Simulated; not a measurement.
**Nb₅Cu₄Si₄, a database entry at a rescaled volume**

```
CELL_PARAMETERS angstrom
0.00000 0.00000 3.60610
5.10347 -5.10347 1.80305
5.10347 5.10347 -1.80305
ATOMIC_POSITIONS crystal
Si 0.24810 0.19230 0.68850
Si 0.44040 0.31150 0.19230
Si 0.75190 0.80770 0.31150
Si 0.55960 0.68850 0.80770
Cu 0.39695 0.68469 0.47859
Cu 0.08164 0.52141 0.68469
Cu 0.60305 0.31531 0.52141
Cu 0.91836 0.47859 0.31531
Nb 0.12863 0.06713 0.32439
Nb 0.19576 0.67561 0.06713
Nb 0.87137 0.93287 0.67561
Nb 0.80424 0.32439 0.93287
Nb 0.50000 0.00000 0.00000
```

Method: PBE, no spin polarisation; PAW, plane waves to 420 eV, 6×6×6 Γ-centred mesh, fermi-dirac occupations (width 0.1 eV), atoms fixed.

Question: Give the Bader charges.

Answer: Bader charges in e: Nb +0.60 to +0.87, Cu -0.26, Si -0.75. In the mean Nb gives up most and Si takes most.

Question: Is it stable against the elements?

Answer: -0.51 eV an atom against the elements' usual phases (free molecules for gases, crystals otherwise, with no correction for O₂ or N₂), so it is bound against them; other compounds may still compete. Relaxing would lower it.

Question: Which atom feels the largest force, and which way?

Answer: The largest is on Cu6 (and as large on other atoms): 0.09 eV/Å, components (0.08, 0.04, 0.00). It makes 59° with the line to a nearest neighbour, Si4 at 2.34 Å.

Question: Is the cell too large or too small?

Answer: The pressure is 1.4 GPa (compression positive), so with the atoms held at these fractions the cell would first expand.

Question: Is there a gap?

Answer: It is a metal, with about 4 states/eV a cell as the mean within 0.25 eV of the Fermi level, mostly Nb d (72 %).

Origin: a database entry at a rescaled volume. Caveats: the k mesh is coarse if the cell is a metal.

Run time: the run behind this (13 atoms in its input) took 2.1 min of wall time on one thread (processor not recorded). The program was a development build.
